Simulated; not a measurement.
# Two states of CrF3

```xyz
8
Lattice="2.4991 1.4429 4.4152 -2.4991 1.4429 4.4152 0.0000 -2.8857 4.4152" Properties=species:S:1:pos:R:3 pbc="T T T"
Cr    0.0000    0.0000    0.0000
Cr    0.0000    0.0000    6.6229
F     0.5763    1.4429    7.7267
F    -1.5377   -0.2223    7.7267
F     0.9614   -1.2205    7.7267
F    -0.5763   -1.4429    5.5190
F     1.5377    0.2223    5.5190
F    -0.9614    1.2205    5.5190
```

The numbers come from plane-wave PAW DFT: r2SCAN, 500 eV, 5×5×5 Γ-centred k points, fermi-dirac occupations (width 0.1 eV). Nothing was relaxed.

State A: Cr1 up, Cr2 down (collinear spin). State B: Cr1 up, Cr2 up (collinear spin).

Question: Which state is lower, and how do they differ?

Answer: State A is lower by 4.7 meV an atom at zero smearing.

```tsv
state	free energy (meV/atom)	largest moment in a small sphere (μB)	net moment (μB/cell)	gap on mesh (eV)	pressure (GPa)	largest force (eV/Å)
A	0.0	2.37	0.00	2.99	0.0	0.04
B	4.7	2.41	6.00	2.26	0.5	0.10
```

Origin: a database entry at a rescaled volume. Caveats: an odd or shifted mesh can miss the band edges, so this level's true gap may be smaller.

Run times: of two timed runs behind this (inputs of 8 atoms), the shorter needed 85 s of wall time and the longer 96 s, on one thread (processor not recorded). The program was a development build.
